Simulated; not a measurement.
# Computed properties of CaSnF6 (Fm-3m)

All numbers come from a plane-wave code. Non-magnetic throughout; all numbers are computed.

CaSnF6 (Fm-3m) from a database of computed structures, relaxed with r2SCAN. Space group Fm-3m (No. 225), cubic; conventional cell a = 8.427 Å, 18.70 Å³ an atom. Ca is surrounded by 6 F at 2.24 Å; Sn is surrounded by 6 F at 1.97 Å; F is surrounded by 1 Sn at 1.97 Å and 1 Ca at 2.24 Å.

```
Ca Sn F
1.0
     0.00000    4.21333    4.21333
     4.21333    0.00000    4.21333
     4.21333    4.21333    0.00000
Ca Sn F
1 1 6
Cartesian
  0.0000 0.0000 0.0000
  4.2133 4.2133 4.2133
  4.2133 4.2133 6.1817
  4.2133 6.1817 4.2133
  4.2133 4.2133 2.2450
  6.1817 4.2133 4.2133
  2.2450 4.2133 4.2133
  4.2133 2.2450 4.2133
```

Relaxed lattice by functional, symmetry kept:
```json
{"functional": "PBE", "k mesh": "6×6×6", "a (Å)": "8.526", "volume (Å³/atom)": "19.37"}
{"functional": "r2SCAN", "k mesh": "6×6×6", "a (Å)": "8.427", "volume (Å³/atom)": "18.70"}
```

On this one geometry the levels give:
```
  level  k mesh  gap (eV)    kind  edges  least direct gap (eV)       rough cost
    PBE   6×6×6      5.80  direct      Γ                   5.80  15 core-seconds
PBE+SOC   6×6×6      5.79  direct      Γ                   5.79  90 core-seconds
 r2SCAN   6×6×6      6.67  direct      Γ                   6.67  22 core-seconds
  HSE06   4×4×4      8.09  direct      Γ                   8.09   5 core-minutes
   PBE0   4×4×4      8.87  direct      Γ                   8.87   4 core-minutes
```
PBE: smearing of 0.02 eV; the others have fixed occupations.
Wave cutoffs: 420 eV, 500 eV (r2SCAN).
Costs come from shared machines and give only the order; PBE's includes the band path. The runs had 4 threads of Arm Neoverse V1 (shared host).

The HSE06 gap is direct at Γ: 8.09 eV. Spin-orbit coupling changes the PBE gap by -0.008 eV, to 5.79 eV; at Γ the threefold valence level splits into a fourfold and a twofold level 0.032 eV apart, the fourfold one on top.

r2SCAN covers 38 % of the step from PBE to HSE06, while HSE06 needs about 12 times r2SCAN's rough cost (on a coarser mesh). Spin-orbit coupling moves the least or the direct gap by up to 0.01 eV, so it can be left out where a tenth of an eV counts. Among these functionals the gap stays direct.

Only the levels marked +SOC include spin-orbit coupling.

For some runs the program warns that the potential is rough where the density is thin, which bears on empty states near the vacuum.
